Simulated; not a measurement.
# Ti₂O on a mismatched substrate

All numbers below come from an electronic-structure code, DFT r2SCAN, scalar-relativistic, plane waves, PAW. (500 eV cutoff, 24×24×12 k-mesh, Gaussian smearing of 0.10 eV, no spin polarisation)

Reference structure (relaxed):

```yaml
crystal:
  lattice:
    - [2.95143, 0.00000, 0.00000]
    - [-1.47572, 2.55602, 0.00000]
    - [0.00000, 0.00000, 4.81400]
  atoms:
    - { symbol: Ti, position: [0.66667, 0.33333, 0.26889] }
    - { symbol: Ti, position: [0.33333, 0.66667, 0.73111] }
    - { symbol: O, position: [0.00000, 0.00000, 0.00000] }
```

The a-b plane is strained alike in both directions, as on a substrate, while c and the atoms relax within the symmetry that the strain leaves. Stress is positive in compression; energies are free energies at the smearing used, per atom. In a metal the modulus and the response of c depend on the k mesh and the smearing, and in simple metals such as Al they can be off by tens of per cent.

```
strain (%) c (Å)  σ in plane (GPa)  ΔE (meV/atom)
      -3.0  4.9056             13.15          28.77
      -2.0  4.8740              8.49          12.62
      -1.0  4.8426              4.15           3.17
      +0.0  4.8140              0.05           0.00
      +1.0  4.7827             -3.67           2.74
      +2.0  4.7532             -7.13          10.99
      +3.0  4.7233            -10.27          24.29
```

Problem. Get the biaxial modulus twice, from the stresses and from the energies of the innermost pair.

Solution. From stress: M = −Δσ/Δε = (4.15 − (-3.67)) / 0.020 = 391 GPa. Two in-plane directions each store σε/2, so the energy density is Mε²: M = (mean ΔE)/(V ε²) = 2.95 meV / (12.105 Å³ × 0.010²) × 0.16022 GPa Å³/meV = 391 GPa. The two agree.

Problem. How well does Mε², with M from the stresses, predict the outermost points?

Solution. 26.6 meV predicted against 28.8 computed at -3.0 %; 26.6 meV predicted against 24.3 computed at +3.0 %. Compression costs more than stretching, the usual sign of bonds that stiffen as they shorten.

Problem. How does c respond, and up to what thickness can a film with 1 % or 2 % misfit stay coherent on a thick substrate?

Solution. c answers with ε_c = −0.62 ε. In an isotropic solid that ratio is 2ν/(1 − ν), so ν = r/(2 + r) = 0.24. A film of thickness h stores Mε²h per area, 39.1 mJ/m² per nm at 1 %. The Matthews–Blakeslee balance for pure edge misfit dislocations, h = b/(8πf(1 + ν)) × (ln(h/b) + 1), with b taken as the in-plane vector a = 2.95 Å, solved by iteration, gives 3.2 nm at f = 1 % and 1.1 nm at 2 %. This is an isotropic estimate in which the moduli cancel; the real Burgers vector, glide system, anisotropy and slow kinetics can shift it by a factor of a few, mostly upward.

Wall times with 3 atoms in the input, where recorded: r2SCAN single point, 30 s on one thread of Intel Xeon Platinum 8488C (Sapphire Rapids); r2SCAN cell relaxation (6 runs), 1.8 to 3.3 min each on one thread of virtual AMD Turin (Zen 5). Launch command: `dft run input.yaml --threads 1 --pin off --max-ram 2560MiB --backend cpu --events-out ev --progress --plain --runs-dir out`. This isn't a like-for-like benchmark. The hosts were shared, and the program was a development build.
